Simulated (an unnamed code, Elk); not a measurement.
**Ti: levels with and without spin–orbit coupling**

```
Ti
1.0
     2.95000    0.00000    0.00000
    -1.47500    2.55477    0.00000
     0.00000    0.00000    4.68600
Ti
2
Direct
  0.33333 0.66667 0.25000
  0.66667 0.33333 0.75000
```

Atom numbers follow the list: Ti1, Ti2.

Conventional cell: a = 2.950 Å, b = 2.950 Å, c = 4.686 Å, α = 90.00°, β = 90.00°, γ = 120.00°. Around Ti (atom 1) lie 12 Ti at 2.90 to 2.95 Å.

The cell is COD entry 9008517, as deposited and not checked against the literature; nothing was relaxed.

All numbers are computed: DFT, PBE, all-electron APW+lo, Dirac cores, scalar-relativistic bands (Elk 11.2.3 with local patches); DFT, PBE, all-electron APW+lo, Dirac cores, scalar-relativistic bands with second-variational spin-orbit coupling (Elk 11.2.3 with local patches).

Settings: a Γ-centred 13×13×7 k mesh, Fermi–Dirac smearing of 0.0816 eV, R·Kmax = 8 on the mean sphere radius, lmax = 10, no spin polarisation; the unnamed code's LAPW agrees with Elk's plain run of this crystal in finding no gap (where the two part, Elk's levels and gaps are left out).

Levels between -4 and 3 eV, each run counted from its own valence-band top where it has a gap, else its Fermi level. Scalar levels are listed once for both spins; with the coupling every spinor state is counted. Levels near the edges of the range can cross them.

At Γ (0.000, 0.000, 0.000) the scalar-relativistic levels are -2.64, 0.70, 0.79 (×2), 0.87, 1.27 (×2), 1.64 (×2). What are they with spin–orbit coupling?

-2.64 (×2), 0.70 (×2), 0.77 (×2), 0.81 (×2), 0.87 (×2), 1.25 (×2), 1.29 (×2), 1.63 (×2), 1.65 (×2).

At H (0.333, 0.333, 0.500) the scalar-relativistic levels are -1.21 (×2), -1.04 (×2), -0.22 (×2), 1.66 (×2). What are they with spin–orbit coupling?

-1.21 (×2), -1.20 (×2), -1.04 (×2), -1.04 (×2), -0.22 (×2), -0.21 (×2), 1.65 (×2), 1.68 (×2).

Wall time with 2 atoms in the input: unnamed code, 16 s, on one thread of Intel Xeon 6975P-C (Granite Rapids), where recorded. Some hosts were shared with other jobs. The unnamed code was a development build.
